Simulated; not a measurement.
# LiCNO: input, output and frames of a trajectory

Theory: DFT PBEsol, scalar-relativistic, plane waves, PAW. The runs took a 420 eV cutoff, a Γ-centred 3×3×3 mesh and Fermi–Dirac smearing (0.02 eV). The mesh is coarse. No spin polarisation.

16 atoms, starting at 1.00 times the perfect crystal's volume (space group R3m, the cell as given, not relaxed at this level); constant energy, velocities drawn at 200 K, fixed cell; 74 steps of 3 fs. The run is short and not equilibrated. The time step is on the long side.

The calculation finished and met its thresholds.

Command:
```bash
dft run input.yaml --threads 4 --pin off --max-ram 5120MiB --backend cpu --events-out ev --progress --plain --runs-dir out
```

Input:
```yaml
crystal:
  lattice:
    - [0.0, 3.7966280744, 4.7620539288]
    - [-3.2879763612, -1.8983140372, 4.7620539288]
    - [3.2879763612, -1.8983140372, 4.7620539288]
  atoms:
    - { symbol: Li, position: [0.005259, 0.005259, 0.005259] }
    - { symbol: Li, position: [0.005259, 0.505259, 0.505259] }
    - { symbol: Li, position: [0.505259, 0.505259, 0.005259] }
    - { symbol: Li, position: [0.505259, 0.005259, 0.505259] }
    - { symbol: C, position: [0.497462, 0.497462, 0.497462] }
    - { symbol: C, position: [0.497462, 0.997462, 0.997462] }
    - { symbol: C, position: [0.997462, 0.997462, 0.497462] }
    - { symbol: C, position: [0.997462, 0.497462, 0.997462] }
    - { symbol: "N", position: [0.41396, 0.41396, 0.41396] }
    - { symbol: "N", position: [0.41396, 0.91396, 0.91396] }
    - { symbol: "N", position: [0.91396, 0.91396, 0.41396] }
    - { symbol: "N", position: [0.91396, 0.41396, 0.91396] }
    - { symbol: O, position: [0.583319, 0.583319, 0.583319] }
    - { symbol: O, position: [0.583319, 0.083319, 0.083319] }
    - { symbol: O, position: [0.083319, 0.083319, 0.583319] }
    - { symbol: O, position: [0.083319, 0.583319, 0.083319] }
basis:
  ecutwfc: 420
kpoints:
  mp_grid: { grid: [3, 3, 3], shift: [0.0, 0.0, 0.0] }
hamiltonian:
  xc: pbesol
scf:
  occupations: { method: fermi_dirac, width: 0.02 }
  lower_state_search: "off"
  convergence: { dr2_threshold: 1.0e-07 }
output:
  forces: true
  stress: true
md:
  timestep: 3.0
  n_steps: 74
  ensemble: nve
  temperature: 200.0
  initial_velocities: maxwell_boltzmann
  seed: 83708
```

Output (its end):
```
...
SCF converged after 8 iterations
Free energy (F): -5561.517376 eV
Harris-Foulkes:  -5561.517376 eV  (|F-HF|=3.88e-8)
Internal energy: -5561.517376 eV  (E = F + TS)
E sigma→0 (E₀):  -5561.517376 eV
Fermi energy:    3.884459 eV
--- Per-component energies (eV) ---
  E_band       = -690.511730
  E_kinetic    = 1655.359176
  E_local      = -3980.411754  (includes V_loc(G=0)·N_el)
  E_nonlocal   = 362.425510
  E_hartree    = 1261.091558
  E_xc         = -750.430261
  E_vxc        = -953.052488  (∫ρ·V_xc dr)
  E_paw        = -1561.979032  (= ΣΔE_a)
  E_vpaw       = -297.028442  (= ΣTr[D̂ρ^β])
  E_aug_tail   = 0.010342  (compensation charges beyond the density's cutoff)
  E_ewald      = -2547.920863
  E_core_change = 0.337949  (= ΣΔE_core)
  E_smearing   = -0.000000  (= −TS)
  E_closure    = 0.000000  (closes the sum)
  Σ components = -5561.517376   (vs F -5561.517376, Δ=0.00e0)
--- Forces (eV/Å), atoms counted from 1 ---
  atom   1  Li     0.06323682     0.07796334     0.02198901
  atom   2  Li    -0.03331827    -0.12109749     0.11264521
  atom   3  Li    -0.07420562     0.01436425    -0.03823505
  atom   4  Li     0.18192960    -0.22309670     0.13521903
  atom   5  C     -0.82516487    -0.48787992    -2.22385043
  atom   6  C      1.06933767    -0.42613863     0.56780903
  atom   7  C      0.09313622     0.56947270    -1.06098821
  atom   8  C     -0.12990231     0.30110248     2.49021646
  atom   9  N      0.36326296     0.33230406     1.57116138
  atom  10  N     -0.38603680     0.13635402    -0.02852906
  atom  11  N     -0.04209263    -0.17766286     0.47289763
  atom  12  N      0.00358477    -0.09585165    -1.09444149
  atom  13  O      0.40774701     0.17841396     0.58911172
  atom  14  O     -0.70662434     0.31527575    -0.67277126
  atom  15  O     -0.03680505    -0.32821221     0.77417045
  atom  16  O      0.05192346    -0.06532326    -1.61619664
  max |Σ_I F_I| component: 2.08e-4 eV/Å
--- Stress (GPa, compression-positive) ---
       -1.237907      -0.013979      -0.024984
       -0.013980      -0.793590       0.026119
       -0.024985       0.026120      -2.559296
  P = ⅓ Tr σ = -1.5303 GPa (-15.303 kbar)
--- MD trajectory: 74 steps, t = 0.0 → 222.0 fs ---
  final state: T = 105.2 K   F+E_penalty+E_count = -5561.51737596 eV   E_kin = 0.203914 eV
  conserved energy: peak-to-peak 2.561e-2 eV (1.601e-3 eV/atom) over 222.0 fs
```

Frames along the run (Å, eV/Å; dE is the potential energy from the first frame):

```xyz
16
Lattice="0.000 3.797 4.762 -3.288 -1.898 4.762 3.288 -1.898 4.762" Properties=species:S:1:pos:R:3:forces:R:3 pbc="T T T" time_fs=0.00 dE_eV=0.0000 T_K=200
Li    0.000    0.000    0.075    0.000    0.000    0.077
Li    0.000   -1.898    4.837    0.000    0.000    0.077
Li   -1.644    0.949    4.837    0.000    0.000    0.077
Li    1.644    0.949    4.837    0.000    0.000    0.077
C     0.000    0.000    7.107    0.000    0.000    0.322
C     0.000   -1.898   11.869    0.000    0.000    0.322
C    -1.644    0.949   11.869    0.000    0.000    0.322
C     1.644    0.949   11.869    0.000    0.000    0.322
N     0.000    0.000    5.914    0.000    0.000    0.143
N     0.000   -1.898   10.676    0.000    0.000    0.143
N    -1.644    0.949   10.676    0.000    0.000    0.143
N     1.644    0.949   10.676    0.000    0.000    0.143
O     0.000    0.000    8.333    0.000    0.000   -0.542
O     0.000    1.898    3.571    0.000    0.000   -0.542
O     1.644   -0.949    3.571    0.000    0.000   -0.542
O    -1.644   -0.949    3.571    0.000    0.000   -0.542
16
Lattice="0.000 3.797 4.762 -3.288 -1.898 4.762 3.288 -1.898 4.762" Properties=species:S:1:pos:R:3:forces:R:3 pbc="T T T" time_fs=18.00 dE_eV=0.2077 T_K=105
Li    0.047    0.032    0.142   -0.152   -0.005   -0.013
Li   -0.017   -1.990    4.920    0.137    0.106   -0.177
Li   -1.504    0.891    4.892   -0.157    0.128    0.020
Li    1.658    0.963    4.938    0.043    0.060   -0.191
C     0.013   -0.010    7.071   -0.656    0.004    1.688
C    -0.036   -1.866   11.890    0.808   -0.249   -0.820
C    -1.680    0.976   11.852    0.160    0.475    0.495
C     1.655    0.883   11.874   -0.158    0.458   -2.871
N     0.071   -0.034    5.881    0.144    0.107    0.065
N    -0.010   -1.848   10.674   -0.231    0.009    2.100
N    -1.639    1.101   10.669   -0.178   -0.508   -0.411
N     1.609    0.934   10.655    0.311   -0.337    2.271
O    -0.117    0.006    8.301    0.489   -0.048   -1.549
O     0.052    1.880    3.595   -0.538    0.158   -1.293
O     1.595   -0.956    3.538    0.028   -0.337    0.122
O    -1.600   -1.006    3.555   -0.052   -0.021    0.564
16
Lattice="0.000 3.797 4.762 -3.288 -1.898 4.762 3.288 -1.898 4.762" Properties=species:S:1:pos:R:3:forces:R:3 pbc="T T T" time_fs=33.00 dE_eV=0.2839 T_K=65
Li    0.048    0.065    0.188   -0.234    0.059   -0.081
Li    0.003   -2.019    4.937    0.147    0.170   -0.225
Li   -1.430    0.866    4.944   -0.223    0.129   -0.033
Li    1.675    0.988    4.976    0.044    0.060   -0.182
C    -0.051   -0.020    7.055    0.239    0.111    1.325
C     0.046   -1.876   11.905   -0.572    0.217   -1.355
C    -1.683    1.072   11.853   -0.116   -0.740    0.306
C     1.656    0.887   11.866   -0.016   -0.138   -2.973
N     0.143   -0.044    5.895   -0.059    0.043   -1.842
N    -0.042   -1.803   10.724    0.466   -0.162   -1.007
N    -1.661    1.149   10.662    0.030   -0.071    0.035
N     1.612    0.886   10.658    0.216    0.089    1.036
O    -0.170    0.005    8.252   -0.229   -0.100    0.800
O     0.035    1.880    3.568    0.176   -0.220    2.316
O     1.561   -1.000    3.528    0.235    0.273   -0.031
O    -1.575   -1.052    3.529   -0.104    0.280    1.910
16
Lattice="0.000 3.797 4.762 -3.288 -1.898 4.762 3.288 -1.898 4.762" Properties=species:S:1:pos:R:3:forces:R:3 pbc="T T T" time_fs=51.00 dE_eV=0.1626 T_K=120
Li   -0.020    0.117    0.190   -0.006   -0.046   -0.128
Li    0.062   -1.978    4.864   -0.083    0.142   -0.068
Li   -1.419    0.873    4.968   -0.133    0.012   -0.151
Li    1.699    1.052    4.941   -0.047    0.045   -0.104
C    -0.046   -0.019    7.064    0.274   -0.100   -1.009
C     0.030   -1.858   11.907   -0.133   -0.110    0.954
C    -1.705    1.046   11.866    0.053   -0.277   -0.305
C     1.677    0.859   11.831    0.066   -0.032    2.104
N     0.177   -0.041    5.879   -0.272    0.126    0.984
N     0.006   -1.782   10.718    0.158   -0.047   -0.322
N    -1.683    1.182   10.675    0.084   -0.244    0.508
N     1.647    0.845   10.649    0.035    0.185   -1.022
O    -0.254   -0.012    8.253    0.085    0.007    0.289
O     0.036    1.859    3.604   -0.094    0.028   -0.697
O     1.559   -1.021    3.544    0.178    0.022   -0.018
O    -1.576   -1.053    3.536   -0.165    0.289   -1.017
16
Lattice="0.000 3.797 4.762 -3.288 -1.898 4.762 3.288 -1.898 4.762" Properties=species:S:1:pos:R:3:forces:R:3 pbc="T T T" time_fs=69.00 dE_eV=0.2495 T_K=78
Li   -0.101    0.151    0.152    0.184   -0.113   -0.015
Li    0.098   -1.886    4.769   -0.170    0.024    0.187
Li   -1.473    0.897    4.943    0.017   -0.049   -0.080
Li    1.708    1.134    4.863   -0.130   -0.058    0.130
C    -0.023   -0.032    7.083   -0.420    0.028   -0.891
C    -0.017   -1.850   11.911    0.924   -0.359    0.459
C    -1.711    0.954   11.882    0.293    0.639   -0.286
C     1.701    0.831   11.822   -0.177    0.638    1.788
N     0.185   -0.017    5.893   -0.041   -0.020    1.406
N     0.091   -1.779   10.715   -0.547   -0.002    0.897
N    -1.687    1.167   10.711    0.011   -0.457   -0.225
N     1.699    0.843   10.636   -0.056    0.024   -0.498
O    -0.315   -0.029    8.269    0.650    0.070   -0.531
O     0.016    1.835    3.619   -0.578    0.243   -1.550
O     1.587   -1.044    3.568    0.014   -0.455    0.415
O    -1.603   -1.004    3.531    0.027   -0.153   -1.208
16
Lattice="0.000 3.797 4.762 -3.288 -1.898 4.762 3.288 -1.898 4.762" Properties=species:S:1:pos:R:3:forces:R:3 pbc="T T T" time_fs=84.00 dE_eV=0.1913 T_K=104
Li   -0.122    0.146    0.125    0.184   -0.058    0.081
Li    0.084   -1.804    4.751   -0.118   -0.066    0.268
Li   -1.524    0.910    4.906    0.035   -0.027    0.029
Li    1.682    1.180    4.836   -0.104   -0.140    0.266
C    -0.086   -0.039    7.083    0.567    0.224   -0.465
C     0.070   -1.892   11.914   -0.616    0.224   -0.543
C    -1.667    0.964   11.904   -0.041   -0.347   -0.264
C     1.693    0.902   11.824   -0.013   -0.010    0.449
N     0.210    0.004    5.934   -0.202   -0.110   -0.757
N     0.097   -1.775   10.735    0.295   -0.111   -1.090
N    -1.685    1.089   10.716    0.173    0.115    0.405
N     1.734    0.851   10.642   -0.167    0.244   -0.802
O    -0.296   -0.035    8.267   -0.275   -0.055    1.017
O    -0.066    1.830    3.580    0.199   -0.246    1.350
O     1.617   -1.112    3.592    0.114    0.227   -0.395
O    -1.626   -0.970    3.512   -0.033    0.138    0.450
16
Lattice="0.000 3.797 4.762 -3.288 -1.898 4.762 3.288 -1.898 4.762" Properties=species:S:1:pos:R:3:forces:R:3 pbc="T T T" time_fs=102.00 dE_eV=0.1472 T_K=134
Li   -0.075    0.111    0.117    0.082   -0.014    0.089
Li    0.026   -1.742    4.827    0.058   -0.244    0.116
Li   -1.571    0.922    4.863    0.004    0.109    0.065
Li    1.613    1.182    4.893    0.089   -0.175    0.006
C    -0.063   -0.007    7.082   -0.226   -0.174    1.810
C     0.037   -1.905   11.890   -0.181    0.119   -1.188
C    -1.621    0.905   11.907   -0.096   -0.300    0.413
C     1.682    0.981   11.841    0.144   -0.402   -2.969
N     0.186    0.011    5.927    0.025    0.121   -1.086
N     0.143   -1.802   10.698   -0.065   -0.168    0.756
N    -1.650    1.024   10.726    0.121    0.357   -0.392
N     1.738    0.914   10.628   -0.269    0.311    2.010
O    -0.285   -0.045    8.287    0.144    0.148   -0.786
O    -0.117    1.800    3.565    0.182   -0.063    0.302
O     1.669   -1.163    3.592    0.006    0.238   -0.246
O    -1.656   -0.906    3.518   -0.018    0.137    1.100
16
Lattice="0.000 3.797 4.762 -3.288 -1.898 4.762 3.288 -1.898 4.762" Properties=species:S:1:pos:R:3:forces:R:3 pbc="T T T" time_fs=120.00 dE_eV=0.2174 T_K=93
Li    0.022    0.069    0.132   -0.012    0.025   -0.023
Li   -0.026   -1.768    4.948    0.117   -0.190   -0.098
Li   -1.601    0.962    4.834    0.042    0.076    0.008
Li    1.568    1.113    4.959    0.214   -0.065   -0.221
C    -0.016    0.001    7.100   -0.752   -0.053   -0.307
C    -0.057   -1.911   11.839    0.992   -0.429    0.979
C    -1.592    0.810   11.895    0.152    0.751    0.169
C     1.670    1.006   11.840   -0.171    0.388    0.811
N     0.124    0.036    5.904    0.126    0.058    0.992
N     0.185   -1.849   10.670   -0.729    0.150    0.319
N    -1.592    1.015   10.723   -0.161   -0.144   -0.609
N     1.706    1.014   10.648    0.002   -0.309    0.191
O    -0.266   -0.036    8.292    0.499    0.090   -0.554
O    -0.131    1.766    3.542   -0.307    0.314   -1.163
O     1.721   -1.183    3.574   -0.164   -0.280    0.314
O    -1.681   -0.828    3.543    0.152   -0.383   -0.808
16
Lattice="0.000 3.797 4.762 -3.288 -1.898 4.762 3.288 -1.898 4.762" Properties=species:S:1:pos:R:3:forces:R:3 pbc="T T T" time_fs=138.00 dE_eV=0.2292 T_K=92
Li    0.107    0.045    0.149   -0.115    0.075   -0.069
Li   -0.018   -1.865    5.035    0.164    0.128   -0.249
Li   -1.620    1.030    4.826    0.023   -0.105    0.045
Li    1.617    1.004    4.947    0.177    0.001   -0.048
C    -0.102    0.005    7.102    0.844    0.396   -1.708
C     0.033   -1.979   11.828   -0.970    0.332    0.651
C    -1.541    0.859   11.886   -0.217   -0.330   -0.672
C     1.633    1.091   11.860    0.017   -0.226    2.845
N     0.090    0.073    5.914   -0.467   -0.221    0.780
N     0.111   -1.869   10.649    0.346    0.010   -0.567
N    -1.563    0.981   10.687   -0.136    0.103    0.812
N     1.672    1.059   10.690    0.114   -0.178   -2.102
O    -0.195   -0.018    8.298   -0.438   -0.191    0.981
O    -0.189    1.762    3.499    0.656   -0.095    0.064
O     1.747   -1.230    3.557    0.002    0.395   -0.146
O    -1.688   -0.802    3.563    0.000   -0.095   -0.618
16
Lattice="0.000 3.797 4.762 -3.288 -1.898 4.762 3.288 -1.898 4.762" Properties=species:S:1:pos:R:3:forces:R:3 pbc="T T T" time_fs=153.00 dE_eV=0.1905 T_K=108
Li    0.132    0.046    0.153   -0.088    0.030   -0.075
Li    0.046   -1.925    5.029   -0.066    0.235   -0.242
Li   -1.637    1.070    4.841    0.077   -0.180    0.047
Li    1.723    0.913    4.910   -0.075    0.089    0.043
C    -0.093    0.054    7.112    0.422   -0.169   -1.637
C    -0.011   -1.981   11.814   -0.477    0.236    0.320
C    -1.529    0.858   11.866   -0.271   -0.287   -0.838
C     1.617    1.119   11.892    0.089   -0.496    2.122
N     0.024    0.084    5.914   -0.072    0.052    0.925
N     0.077   -1.886   10.632    0.173    0.095   -0.422
N    -1.565    0.972   10.674   -0.061    0.128    0.254
N     1.654    1.071   10.713    0.160   -0.085   -1.205
O    -0.172   -0.021    8.314   -0.169    0.071    0.681
O    -0.168    1.750    3.488    0.355   -0.038    0.296
O     1.765   -1.225    3.532    0.016    0.283    0.608
O    -1.694   -0.798    3.594   -0.012    0.036   -0.876
16
Lattice="0.000 3.797 4.762 -3.288 -1.898 4.762 3.288 -1.898 4.762" Properties=species:S:1:pos:R:3:forces:R:3 pbc="T T T" time_fs=171.00 dE_eV=0.2924 T_K=60
Li    0.114    0.052    0.133   -0.076   -0.063    0.018
Li    0.108   -1.919    4.928   -0.163    0.084   -0.029
Li   -1.633    1.064    4.879    0.055   -0.058    0.032
Li    1.821    0.846    4.861   -0.309    0.248   -0.094
C    -0.043    0.065    7.108   -0.727   -0.308    1.420
C    -0.122   -1.942   11.812    1.333   -0.327   -0.923
C    -1.561    0.806   11.832    0.137    0.637    0.256
C     1.625    1.054   11.948    0.028    0.264   -2.506
N    -0.042    0.107    5.921    0.550   -0.049   -0.376
N     0.048   -1.890   10.617   -0.623    0.196    1.231
N    -1.586    0.979   10.657   -0.137   -0.211   -0.589
N     1.657    1.069   10.731    0.074   -0.340    1.963
O    -0.155   -0.006    8.338    0.513    0.214   -1.092
O    -0.095    1.736    3.494   -0.528    0.264   -0.024
O     1.784   -1.170    3.518   -0.204   -0.224    0.365
O    -1.702   -0.800    3.628    0.078   -0.327    0.347
16
Lattice="0.000 3.797 4.762 -3.288 -1.898 4.762 3.288 -1.898 4.762" Properties=species:S:1:pos:R:3:forces:R:3 pbc="T T T" time_fs=189.00 dE_eV=0.1783 T_K=112
Li    0.068    0.041    0.107   -0.062   -0.029    0.022
Li    0.100   -1.860    4.814   -0.068   -0.048    0.158
Li   -1.597    1.015    4.925   -0.037   -0.003   -0.064
Li    1.783    0.879    4.789   -0.264    0.228    0.037
C    -0.099    0.032    7.111    0.677    0.347    1.230
C    -0.016   -1.964   11.822   -0.754    0.255    0.535
C    -1.574    0.875   11.810   -0.001   -0.289    0.936
C     1.631    1.029   11.961    0.076   -0.064   -0.879
N    -0.012    0.110    5.935   -0.097   -0.386   -0.963
N    -0.053   -1.851   10.633    0.546   -0.208    0.329
N    -1.629    0.945   10.623    0.043    0.198    0.105
N     1.681    1.009   10.766   -0.098    0.025    0.157
O    -0.080    0.031    8.337   -0.324   -0.194   -0.380
O    -0.089    1.760    3.518    0.493   -0.046   -0.674
O     1.766   -1.132    3.517   -0.181    0.314   -0.959
O    -1.695   -0.857    3.647    0.052   -0.099    0.410
16
Lattice="0.000 3.797 4.762 -3.288 -1.898 4.762 3.288 -1.898 4.762" Properties=species:S:1:pos:R:3:forces:R:3 pbc="T T T" time_fs=204.00 dE_eV=0.1112 T_K=146
Li    0.019    0.025    0.097   -0.020    0.037    0.061
Li    0.058   -1.818    4.773   -0.057   -0.114    0.210
Li   -1.576    0.962    4.947   -0.138    0.030   -0.070
Li    1.664    0.982    4.752    0.007    0.041    0.206
C    -0.044    0.059    7.114    0.329   -0.191    0.494
C    -0.017   -1.946   11.845   -0.416    0.128    0.649
C    -1.589    0.915   11.803   -0.196   -0.401    0.559
C     1.642    1.004   11.956    0.047   -0.407    0.082
N     0.007    0.050    5.928   -0.037   -0.091   -0.453
N    -0.071   -1.842   10.671    0.276   -0.013   -1.341
N    -1.659    0.937   10.623    0.090    0.334   -0.819
N     1.690    0.957   10.767   -0.094    0.256   -0.186
O    -0.048    0.043    8.334   -0.146    0.103   -0.181
O    -0.037    1.775    3.529    0.292   -0.117    0.662
O     1.729   -1.075    3.493    0.014    0.232    0.340
O    -1.680   -0.923    3.654    0.048    0.174   -0.214
16
Lattice="0.000 3.797 4.762 -3.288 -1.898 4.762 3.288 -1.898 4.762" Properties=species:S:1:pos:R:3:forces:R:3 pbc="T T T" time_fs=222.00 dE_eV=0.2059 T_K=105
Li   -0.049    0.021    0.113    0.063    0.078    0.022
Li   -0.013   -1.814    4.810   -0.033   -0.121    0.113
Li   -1.602    0.912    4.953   -0.074    0.014   -0.038
Li    1.523    1.115    4.785    0.182   -0.223    0.135
C     0.068    0.047    7.116   -0.825   -0.488   -2.224
C    -0.076   -1.898   11.872    1.069   -0.426    0.568
C    -1.648    0.905   11.803    0.093    0.569   -1.061
C     1.664    0.904   11.924   -0.130    0.301    2.490
N     0.028   -0.036    5.906    0.363    0.332    1.571
N    -0.046   -1.845   10.683   -0.386    0.136   -0.029
N    -1.673    0.978   10.608   -0.042   -0.178    0.473
N     1.684    0.934   10.745    0.004   -0.096   -1.094
O    -0.021    0.075    8.318    0.408    0.178    0.589
O     0.053    1.788    3.568   -0.707    0.315   -0.673
O     1.682   -0.979    3.484   -0.037   -0.328    0.774
O    -1.653   -0.980    3.644    0.052   -0.065   -1.616
```

Wall time of the runs with 16 atoms in the input: PBEsol single point, 1.6 s; PBEsol dynamics run, 95 s. They ran on 4 threads (processor not recorded). Each time covers all that its run computed. The program was a development build.
